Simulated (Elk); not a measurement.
# GaN: equation of state with PBEsol

Crystal: GaN.

```
CELL_PARAMETERS angstrom
0.00000 2.13524 2.13524
2.13524 0.00000 2.13524
2.13524 2.13524 0.00000
ATOMIC_POSITIONS crystal
Ga 0.00000 0.00000 0.00000
N 0.50000 0.50000 0.50000
```

Measurements of this composition are mostly on another form, of space group No. 186.

```json
{
 "Program": "Elk 11.2.3 (patched build)",
 "Task": "equation of state",
 "Functional": "PBEsol",
 "Potentials or basis": "APW+lo converged",
 "rgkmax": "10",
 "k mesh": "11 × 11 × 11",
 "Occupations": "fermi-dirac, width 0.05 eV",
 "Spin": "no spin polarisation"
}
```

```
Equilibrium volume                      : 9.40 Å³/atom
Bulk modulus                            : 233 GPa
Pressure derivative of the bulk modulus : 4.8
```

Energy against volume, from the lowest point:
| volume (Å³/atom) | energy (meV/atom) |
| --- | --- |
| 9.151 | 4.69 |
| 9.346 | 0.00 |
| 9.540 | 1.33 |
| 9.735 | 8.04 |
| 9.930 | 19.51 |
| 10.124 | 35.20 |
| 10.319 | 54.59 |

All runs of the series together: 5.7 min on 2 threads of Arm Neoverse V2 (shared host).
